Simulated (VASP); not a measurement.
# MgO: how does this run end? (levels at Γ with a hybrid functional)

MgO, Fm-3m (no. 225), 2 atoms in the cell. B3PW91 (libxc); PAW potentials Mg, O (PBE set).

INCAR.step1:
```
  PREC = Accurate
  ENCUT = 450
  EDIFF = 1E-5
  ISMEAR = 0
  SIGMA = 0.02
  LREAL = F
  LASPH = T
  GGA_COMPAT = F
  ALGO = Normal
  NELM = 150
  ISIF = 2
  LWAVE = T
  LCHARG = F
  GGA = PE
  NBANDS = 11
  KPAR = 4
```

INCAR.step2, as INCAR.step1 but for:
```
- EDIFF = 1E-5
- LWAVE = T
- GGA = PE
+ EDIFF = 1E-6
+ LWAVE = F
+ ISTART = 1
+ GGA = LIBXC
+ LIBXC1 = HYB_GGA_XC_B3PW91
+ LHFCALC = T
+ AEXX = 0.2
+ PRECFOCK = Fast
+ HFRCUT = 0
+ LMAXFOCK = 4
+ NKRED = 5
```

KPOINTS:
```
Automatic mesh
0
Gamma
  6 6 6
  0 0 0
```

POSCAR:
```
MgO
1.0
    0.0000000000      2.0970013927      2.0970013927
    2.0970013927      0.0000000000      2.0970013927
    2.0970013927      2.0970013927      0.0000000000
Mg O
1 1
Direct
    0.0000000000      0.0000000000      0.0000000000
    0.5000000000      0.5000000000      0.5000000000
```

Commands (each step's output is kept before the next begins):
```
cat potpaw_PBE.64/Mg/POTCAR potpaw_PBE.64/O/POTCAR > POTCAR
cp INCAR.step1 INCAR
mpirun -np 4 vasp_std > vasp.out
cp INCAR.step2 INCAR
mpirun -np 4 vasp_std > vasp.out
```

## Answer

VASP stops with «internal error in FOCK_FCC: number of k-points incorrect 5 216 5 5».

Cause: downsampling factor that doesn't divide the mesh. NKRED thins the mesh of the exact exchange, so it has to divide the number of k points along each axis.

Changes that mend it:
```
(step 2)
- NKRED = 5
```
